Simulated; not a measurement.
Crystal: BaHCl.

```
Ba Cl H
1.0
     4.40800    0.00000    0.00000
     0.00000    4.40800    0.00000
     0.00000    0.00000    7.20200
Ba Cl H
2 2 2
Direct
  0.50000 0.00000 0.78500
  0.00000 0.50000 0.21500
  0.50000 0.00000 0.35000
  0.00000 0.50000 0.65000
  0.50000 0.50000 0.00000
  0.00000 0.00000 0.00000
```

```yaml
Program: an electronic-structure code
Task: relaxation of cell and atoms
Functional: PBEsol
Potentials_or_basis: built-in PAW
Cutoff: "420 eV (not typed: the program's choice for these potentials)"
k_mesh: 6 × 6 × 4
Occupations: fermi-dirac, width 0.05 eV
Spin: no spin polarisation
```

At the start: volume 23.32 Å³/atom.

**Question.** How do energy, volume and symmetry change on relaxing?

**Answer.** It ends after 4 steps and the volume is 22.21 Å³/atom (-4.8 %); space group P4/nmm (No. 129, to 0.05 Å).

The path:
| step | energy change (eV) | largest force (eV/Å) | volume (Å³) |
| --- | --- | --- | --- |
| 1 | 0.0000 | 0.2827 | 139.94 |
| 2 | -0.0558 | 0.0294 | 133.22 |
| 3 | -0.0560 | 0.0067 | 133.23 |
| 4 | -0.0551 | 0.0067 | 133.23 |

Final structure:
```
Ba Cl H
1.0
     4.34235    0.00000    0.00000
     0.00000    4.34235    0.00000
     0.00000    0.00000    7.06567
Ba Cl H
2 2 2
Cartesian
  2.1712 0.0000 5.5962
  0.0000 2.1712 1.4695
  2.1712 0.0000 2.4199
  0.0000 2.1712 4.6458
  2.1712 2.1712 0.0000
  0.0000 0.0000 0.0000
```

Caveat: the plane-wave basis is chosen anew once the cell has moved, so the energies of steps on either side of that aren't comparable; the PAW data sets come from PBE, with cores solved anew for the run's functional, which leaves a small shift of forces and pressure.

Cost: the PBEsol cell relaxation behind this (6 atoms in its input) took 23 s of wall time on 2 threads of Arm Neoverse V1, with a peak memory of 0.44 GiB. Launch command: `dft run input.yaml --threads 2 --pin off --max-ram 5632MiB --backend cpu --events-out ev --progress --plain --runs-dir out`. The host was shared, so the time is rough. The program was a development build.
